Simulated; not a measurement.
NiS:

```
CELL_PARAMETERS angstrom
3.42500 0.00000 0.00000
-1.71250 2.96614 0.00000
0.00000 0.00000 5.34000
ATOMIC_POSITIONS crystal
Ni 0.00000 0.00000 0.50000
Ni 0.00000 0.00000 0.00000
S 0.66667 0.33333 0.75000
S 0.33333 0.66667 0.25000
```

* Program: an electronic-structure code
* Task: single point
* Functional: PBEsol
* Potentials or basis: built-in PAW
* Cutoff: 420 eV (not typed: the program's choice for these potentials)
* k mesh: 9 × 9 × 5
* Occupations: fermi-dirac, width 0.05 eV
* Spin: collinear spin, ferromagnetic start
* Starting moments: [1.0, 1.0, 0.0, 0.0] μB

On this cell: pressure -8.5 GPa; largest force under 0.003 eV/Å; net moment 0.00 μB per cell; band gap on the k mesh none (metal or under the smearing width).

The same run follows on a disturbed copy (atoms moved at random, drawn with an rms of 0.05 Å):

```
CELL_PARAMETERS angstrom
3.42500 0.00000 0.00000
-1.71250 2.96614 0.00000
0.00000 0.00000 5.34000
ATOMIC_POSITIONS crystal
Ni 0.99100 0.98771 0.49404
Ni 0.99879 0.00227 0.99957
S 0.64771 0.32092 0.75287
S 0.33334 0.67724 0.24887
```

Q: What changes?

A: The energy (extrapolated to zero smearing) moves by +3.3 meV/atom; pressure -8.3 GPa; largest force 0.234 eV/Å; net moment 0.00 μB per cell; band gap on the k mesh none (metal or under the smearing width).

Forces in eV/Å, atoms in the order of the input:
```
Ni  -0.056  0.075  0.178
Ni  -0.084 -0.003 -0.064
S    0.135  0.143 -0.126
S    0.006 -0.215  0.012
```

Stress tensor (GPa, compression positive):
```
 -6.81  -0.06  -0.13
 -0.06  -6.61  -0.04
 -0.13  -0.04 -11.38
```

Caveats: the PAW data sets come from PBE, with cores solved anew for the run's functional, which leaves a small shift of forces and pressure; the starting moments weren't kept.

Run times: of two timed runs behind this (PBEsol single point; inputs of 4 atoms), the shorter took 6.6 s of wall time and the longer 65 s, on one thread of Intel Xeon at 2.3 GHz. Launch command: `dft run input.yaml --threads 1 --pin off --max-ram 3584MiB --backend cpu --events-out ev --progress --plain --runs-dir out`. The hosts were shared, and the program was a development build.
